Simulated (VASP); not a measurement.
Crystal: Te2Pd (Merenskyite).

```
CELL_PARAMETERS angstrom
4.03650 0.00000 0.00000
-2.01825 3.49571 0.00000
0.00000 0.00000 5.12620
ATOMIC_POSITIONS crystal
Te 0.66630 0.33692 0.74639
Te 0.33842 0.66688 0.25101
Pd 0.99584 0.99788 0.99923
```

The cell isn't the ideal one: atoms moved at random, drawn with an rms of 0.02 Å.

```yaml
Program: VASP 6.6.1
Task: relaxation of the atoms
Functional: RPBE
Dispersion: D3
Potentials_or_basis: VASP PAW PBE potentials, release 64 (Te, Pd)
Cutoff: 500 eV
k_mesh: 8 × 8 × 5
Occupations: gaussian, width 0.1 eV
Spin: no spin polarisation
```

At the start: pressure 4.8 GPa; volume 24.11 Å³/atom.

Q: Where does the relaxation end?

A: Over 7 steps the energy falls by 46.7 meV/atom; space group P-3m1 (No. 164, to 0.05 Å).

The path:
| step | energy change (eV) | largest force (eV/Å) | pressure (GPa) |
| --- | --- | --- | --- |
| 1 | 0.0000 | 1.1206 | 4.80 |
| 2 | -0.0521 | 0.9581 | 3.72 |
| 3 | -0.0917 | 0.7184 | 1.85 |
| 4 | -0.1197 | 0.4754 | 1.21 |
| 5 | -0.1389 | 0.1092 | 0.17 |
| 6 | -0.1392 | 0.0976 | 0.26 |
| 7 | -0.1402 | 0.0173 | 0.39 |

Final structure:
```
Te Pd
1.0
     4.03650    0.00000    0.00000
    -2.01825    3.49571    0.00000
     0.00000    0.00000    5.12620
Te Pd
2 1
Direct
  0.66630 0.33692 0.74639
  0.33238 0.66621 0.30359
  0.99948 0.00172 0.02466
```

Caveat: the PAW data sets were made with another functional, which shifts forces and pressure a little; pairwise dispersion overbinds metals, which lowers pressure and volume.

Timing: the RPBE+D3 relaxation behind this (3 atoms in its input) needed 5 min (wall time) on one MPI rank of Intel Xeon 6975P-C (Granite Rapids). The command was `mpirun -np 1 vasp_std > vasp.out`. The host was shared with other jobs, which can slow a run.
